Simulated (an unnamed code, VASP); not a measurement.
**CuNi in VASP and in the unnamed code**

INCAR

```
ALGO     = Normal         # electronic algorithm
EDIFF    = 1E-6           # SCF threshold, eV
ENCUT    = 520            # plane-wave cutoff, eV
GGA      = PS             # functional
ISIF     = 2              # what is computed and relaxed
ISMEAR   = 0              # smearing method
ISPIN    = 2              # spin polarisation
LASPH    = T              # aspherical terms in the spheres
LCHARG   = F              # write CHGCAR
LMAXMIX  = 4              # l up to which the mixer works
LORBIT   = 11             # projections on sites
LREAL    = F              # projectors in reciprocal space
LWAVE    = F              # write WAVECAR
MAGMOM   = 0 2            # initial moments
NBANDS   = 22             # bands
NELM     = 150            # most SCF steps
PREC     = Accurate       # precision mode
SIGMA    = 0.1            # smearing width, eV
```

The input KPOINTS:

```
k-points
0
Gamma
  8 8 4
```

Contents of POSCAR:

```
CuNi
1.0
    1.2871508850     -2.0612456550      0.0000000000
    1.2871508850      2.0612456550      0.0000000000
    0.0000000000      0.0000000000      4.1331493200
Cu Ni
1 1
Direct
    0.5000000000      0.5000000000      0.5000000000
    0.0000000000      0.0000000000      0.0000000000
```

Input for the unnamed code:

```yaml
crystal:
  lattice:
    - [1.287150885, -2.061245655, 0.0]
    - [1.287150885, 2.061245655, 0.0]
    - [0.0, 0.0, 4.13314932]
  atoms:
    - { symbol: Cu, position: [0.5, 0.5, 0.5] }
    - { symbol: Ni, position: [0.0, 0.0, 0.0], spin: 2.0 }
basis:
  ecutwfc: 420
kpoints:
  mp_grid: { grid: [8, 8, 4] }
hamiltonian:
  xc: pbesol
scf:
  occupations: { method: gaussian, width: 0.1 }
  lower_state_search: "off"
output:
  forces: true
  stress: true
  eigenvalues: true
  populations: true
magnetization:
  spin_polarized: true
```

The cell comes from a database or a generator and needn't be the stable form of this composition.

Alike in both runs: task single point; functional PBEsol; k mesh 8 × 8 × 4; occupations gaussian, width 0.1 eV; collinear spin.

|  | VASP | unnamed code |
| --- | --- | --- |
| version | VASP 6.6.1 | unnamed code |
| potentials or method | VASP PAW PBE potentials, release 64 (Cu, Ni) | scalar-relativistic, plane waves, PAW |
| plane-wave cutoff (eV) | 520 | 420 |
| valence electrons in the cell | 21 | 37 |

The unnamed code gave:

- gap on the k mesh at the Fermi level (eV): none
- pressure (GPa): -1.7
- largest component of the traceless stress (GPa): 0.38
- net moment per atom (μB): 0.18
- size of the moment on the site where the two differ most (μB): 0.38

Question: Estimate VASP's values.

Answer: gap on the k mesh at the Fermi level (eV): none; pressure (GPa): -1.3; largest component of the traceless stress (GPa): 0.29; net moment per atom (μB): 0.17; size of the moment on the site where the two differ most (μB): 0.35.

Site moments also hang on the region over which each program counts them. A gap of «none» marks a metal or a gap that the smearing closes. With one functional, cell and mesh, what is left measures potentials, basis and numerics. The two sets of potentials don't hold the same shells in valence.

Caveats: the k mesh is coarse (spacing up to 0.38 Å⁻¹), so the values aren't converged; the PAW data sets were made with another functional, which shifts forces and pressure a little (VASP).

Run times:

|  | VASP | unnamed code |
| --- | --- | --- |
| wall time | not given | 7.8 s |
| run on | 1 core | 1 thread |
| processor | AMD EPYC 9R45 (Zen 5) | not recorded |
| launch command | `mpirun -np 1 vasp_std > vasp.out` | `dft run input.yaml --threads 1 --pin off --max-ram 1228MiB --backend cpu --events-out ev --progress --plain --runs-dir out` |

Each time is that of a single run on a host shared with other jobs, which can slow it. A time includes anything else that the run computed. The unnamed code was a development build.
